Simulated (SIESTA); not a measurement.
Runs of SIESTA 5.4.2 on MgSe. It takes space group Fm-3m (No. 225, cubic). The conventional cell has a = 5.451 Å, b = 5.451 Å, c = 5.451 Å, α = 90.00°, β = 90.00°, γ = 90.00°. Around Se (site symmetry m-3m) lie 6 Mg at 2.73 Å. Around Mg (site symmetry m-3m) lie 6 Se at 2.73 Å. 

```csv
task,level,potentials or basis,spin,cell,k mesh,displacement,optimiser,force tolerance,broadening (eV),window from (eV),grid cutoff,energy shift,other keys,gap on the mesh (eV),pressure (GPa),moment (μB),relaxed volume (Å³/atom),largest force (eV/Å)
band structure,PBE-libxc,"PseudoDojo 0.4 standard (PBE files, fully relativistic), SZP (energy shift 0.01 Ry)","non-collinear, ferromagnetic start, SOC","atoms moved at random, drawn with an rms of 0.05 Å",6 × 6 × 6,-,-,-,-,-,800 Ry,0.01 Ry,-,1.90,3.6,0.00,-,0.23
band structure,PW91,"unnamed code (PBE files), DZP (energy shift 0.002 Ry)",off,as given,8 × 8 × 8,-,-,-,-,-,800 Ry,0.002 Ry,-,2.00,(a),-,-,-
phonons,RPBE,"PseudoDojo 0.4 standard (PBE files, fully relativistic), DZP (energy shift 0.002 Ry)","non-collinear, ferromagnetic start, SOC",relaxed by the run before,6 × 6 × 6,0.04 bohr,-,-,-,-,1200 Ry,0.002 Ry,-,-,-,0.00,-,-
relaxation of cell and atoms,SOGGA,"SPMS 1.0 NC or PseudoDojo by element (PBE files), TZP (energy shift 0.02 Ry)",off,relaxed from: cell strained at random at fixed volume,8 × 8 × 8,-,CG,0.04 eV/Å,-,-,800 Ry,0.02 Ry,-,1.79,0.0,-,19.17,-
band structure,vdW-DF-C09,"PseudoDojo 0.4 standard (PBE files, fully relativistic), TZP (energy shift 0.002 Ry)","non-collinear, ferromagnetic start, SOC","atoms moved at random, drawn with an rms of 0.15 Å",6 × 6 × 6,-,-,-,-,-,800 Ry,0.002 Ry,-,1.82,2.7,0.00,-,0.81
density of states,PBE-libxc,"PseudoDojo 0.4 standard (PBE files, fully relativistic), SZP (energy shift 0.01 Ry)","non-collinear, ferromagnetic start, SOC",cell strained at random at fixed volume,6 × 6 × 6,-,-,-,0.1 eV,-25 eV,800 Ry,0.01 Ry,-,1.66,3.5,0.00,-,-
single point,PBE,"PseudoDojo 0.4 standard (PBE files), DZP (energy shift 0.002 Ry)",off,"atoms moved at random, drawn with an rms of 0.05 Å",8 × 8 × 8,-,-,-,-,-,800 Ry,0.002 Ry,-,1.96,4.5,-,-,0.22
single point,PBEJsJrLO,"PseudoDojo 0.4 standard (PBE files), DZP (energy shift 0.003 Ry)","non-collinear, random start",as given,6 × 6 × 6,-,-,-,-,-,800 Ry,0.003 Ry,shift = 0.003,1.99,-,0.00,-,-
single point,PBE,"PseudoDojo 0.4 standard (PBE files), DZP (energy shift 0.002 Ry)",off,as given,8 × 8 × 8,-,-,-,-,-,800 Ry,0.002 Ry,-,1.96,4.4,-,-,-
relaxation of cell and atoms,RPBE,"PseudoDojo 0.4 standard (PBE files, fully relativistic), DZP (energy shift 0.002 Ry)","non-collinear, ferromagnetic start, SOC",relaxed,6 × 6 × 6,-,-,0.01 eV/Å,-,-,1200 Ry,0.002 Ry,-,1.75,0.0,0.00,(b),-
density of states,SOGGA,"PseudoDojo 0.4 standard (PBEsol files), SZP (energy shift 0.002 Ry)",off,as given,8 × 8 × 8,-,-,-,0.1 eV,-15 eV,800 Ry,0.002 Ry,-,1.71,3.3,-,-,-
```

Alike in all rows: smearing fermi-dirac 0.05 eV.

Problem. Estimate the missing entries.

Solution. (a) 5.3; (b) 22.32.

Caveats: the basis of atomic orbitals isn't converged, which shifts pressures, moduli and gaps; semicore shells carry a single zeta, which can move pressures by several GPa and volumes by a few percent (some runs); the potentials were made for another functional, which shifts forces and pressure (some runs); no splitting of longitudinal and transverse optical modes (some runs); with moments that point in different directions the gradient correction is approximate, so stress is left out (some runs); the volume moved by +10 % from the deposited cell, more than functionals usually miss (some runs).

A k mesh can miss the band edges, and rows without SOC leave out spin-orbit coupling on Se.

Run times: 11 timed runs behind this needed 17 s to 15 min of wall time each (median 25 s), on one thread of Arm Neoverse V1 or Arm Neoverse V2. Among them: PW91 band structure (2 atoms), 23 s; PBE single point (2 runs, 2 atoms), 24 s each; PBEJsJrLO single point (2 atoms), 52 s; SOGGA cell relaxation (2 atoms), 83 s; RPBE cell relaxation with spin-orbit coupling (2 atoms), 5.5 min; RPBE phonon run with spin-orbit coupling, 15 min. The times give a sense of scale, and aren't a controlled comparison. The hosts were shared, so the times are rough.
